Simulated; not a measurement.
## NbAs₂: how the energy converges with the cutoff

NbAs₂, P1, a = 4.919 Å, b = 4.953 Å, c = 7.699 Å, α, β, γ = 116.6°, 117.0°, 40.6°. The program: r2SCAN, PAW, cutoff varied, Γ-centred 10×10×4 mesh on 6 atoms, Gaussian smearing 0.10 eV; no spin polarisation. Single points at one geometry with displaced atoms, the cutoff alone changed; ΔE is the energy at zero smearing over the run at 600 eV. The runs up to 350 eV lie under the cutoff recommended for these PAW datasets.

| cutoff (eV) | ΔE (meV/atom) |
| --- | --- |
| 200 | ? |
| 250 | 631.13 |
| 300 | 65.40 |
| 350 | 7.94 |
| 500 | 1.00 |

Q: Assume ΔE falls exponentially with the cutoff, fit y = ln ΔE against x, the cutoff in eV, to the other rows, and predict the missing value.

A: y = 6.448, 4.181, 2.072, 0.000. Means x = 350.0, y = 3.1753; Σ(Δx)² = 35000, ΣΔxΔy = -853.9; the slope is their ratio. y = 11.71 − 0.02440 x, a factor of ten per 94 eV. At 200 eV this gives ΔE = 925.19 meV/atom. The run gave 4110.87, a ratio of 0.23. Between neighbouring rows the decay runs from a factor of ten per 51 eV to one per 167 eV, so one exponential is only a rough guide. The fast fall gives way to a slow tail, so a fit to low cutoffs promises convergence too early. The reference at 600 eV isn't the complete basis: by the fit it lies 0.05 meV/atom above it, and every ΔE is lowered by that much, or by more if the decay slows beyond the rows, as it often does.

8 further runs of this set didn't finish or converge.

Cost: 6 runs of about 11 core-minutes in all, on Intel Xeon Platinum 8375C (Ice Lake) (shared hosts).